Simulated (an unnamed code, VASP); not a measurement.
# One calculation of GaSb, two programs

```
Sb Ga
1.0
     0.00000    3.05900    3.05900
     3.05900    0.00000    3.05900
     3.05900    3.05900    0.00000
Sb Ga
1 1
Direct
  0.75000 0.75000 0.75000
  0.00000 0.00000 0.00000
```

Alike in both runs: task relaxation of cell and atoms; functional revPBE; dispersion D3(BJ); k mesh 8 × 8 × 8; occupations fermi-dirac, width 0.05 eV; no spin polarisation.

```csv
,VASP,unnamed code
version,VASP 6.6.1,unnamed code
potentials or method,"VASP PAW PBE potentials, release 64 (Sb, Ga_d)",unnamed-code PAW
plane-wave cutoff (eV),600,420
valence electrons in the cell,18,28
```

|  | VASP | unnamed code | unnamed code less VASP |
| --- | --- | --- | --- |
| gap on the k mesh at the Fermi level, each at its own relaxed structure (eV) | 0.16 | 0.17 | +0.005 |
| relaxed volume (Å³/atom) | 28.41 | 28.39 | -0.023 |
| relaxed cell length with the largest relative difference (Å) | 4.315 | 4.314 | -0.0011 |

The two sets of potentials don't hold the same shells in valence.

Caveats: spin-orbit coupling is left out, which moves the levels of the heavy elements; the PAW data sets were made with another functional, which shifts forces and pressure a little (VASP); the plane-wave basis is chosen anew once the cell has moved, so the energies of steps on either side of that aren't comparable (unnamed code); the PAW data sets come from PBE, with cores solved anew for the run's functional, which leaves a small shift of forces and pressure (unnamed code). A k mesh can miss the band edges.

How long it took:

|  | VASP | unnamed code |
| --- | --- | --- |
| wall time | not given | 13 s |
| run on | 1 core | 2 threads |
| processor | AMD EPYC 7571 | Intel Xeon at 2.7 GHz |
| launch command | `mpirun -np 1 vasp_std > vasp.out` | `dft run input.yaml --threads 2 --pin off --max-ram 5632MiB --backend cpu --events-out ev --progress --plain --runs-dir out` |

Each time is that of a single run on a shared host, so it is rough. The unnamed code's time covers its whole relaxation, of 4 steps. The unnamed code was a development build. These times show the scale of the cost.
